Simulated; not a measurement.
The system is NaNiO2.

```
Ni Na O
1.0
     1.47259    0.85020    5.17285
    -1.47259    0.85020    5.17285
     0.00000   -1.70040    5.17285
Ni Na O
1 1 2
Direct
  0.00000 0.00000 0.00000
  0.50000 0.50000 0.50000
  0.73103 0.73103 0.73103
  0.26897 0.26897 0.26897
```

Measurements of this composition are mostly on another form, of space group No. 12.

Base run:

| Item | Value |
| --- | --- |
| Program | unnamed code |
| Functional | PBEsol |
| Potentials or basis | built-in PAW |
| Cutoff | 420 eV |
| Density cutoff | 1680 eV |
| k mesh | 10 × 10 × 10 |
| Occupations | fermi-dirac, width 0.05 eV |
| Spin | collinear spin, ferromagnetic start |
| Starting moments | [1.0, 0.0, 0.0, 0.0] μB |
| Hubbard terms | Ni d U = 1 eV |

Its results: band gap on the k mesh none (metal or under the smearing width); pressure -0.8 GPa; net moment 1.00 μB per cell; site moments Ni +0.81; Na +0.01; O +0.07 μB; largest force 0.252 eV/Å.

Question: After a change of settings the same cell gave: band gap on the k mesh none (metal or under the smearing width); pressure 3.0 GPa; net moment 1.00 μB per cell; site moments Ni +1.16; Na +0.01; O -0.10 μB; largest force 0.186 eV/Å. Which change was it?
A. hubbard terms from Ni d U = 1 eV to Ni d U = 5 eV
B. hubbard terms from Ni d U = 1 eV to none; hubbard projectors from ortho-atomic (the default) to none
C. hubbard terms from Ni d U = 1 eV to Ni d U = 6 eV

Answer: A.

Caveats: the magnetic or orbital state may not be the lowest; a cell with one magnetic atom can't hold antiferromagnetic order, which such compounds often take; the PAW data sets come from PBE, with cores solved anew for the run's functional, which leaves a small shift of forces and pressure; the density of states is complete only up to the lowest level of the last band computed.

Not every run made on this cell is shown here.

Timing: 7 timed runs behind this (inputs of 4 atoms) took 45 s to 8.1 min of wall time each (median 54 s), on 2 threads of Arm Neoverse N1. Launch command: `dft run input.yaml --threads 2 --pin off --max-ram 5632MiB --backend cpu --events-out ev --progress --plain --runs-dir out`. The hosts were shared, and the program was a development build.
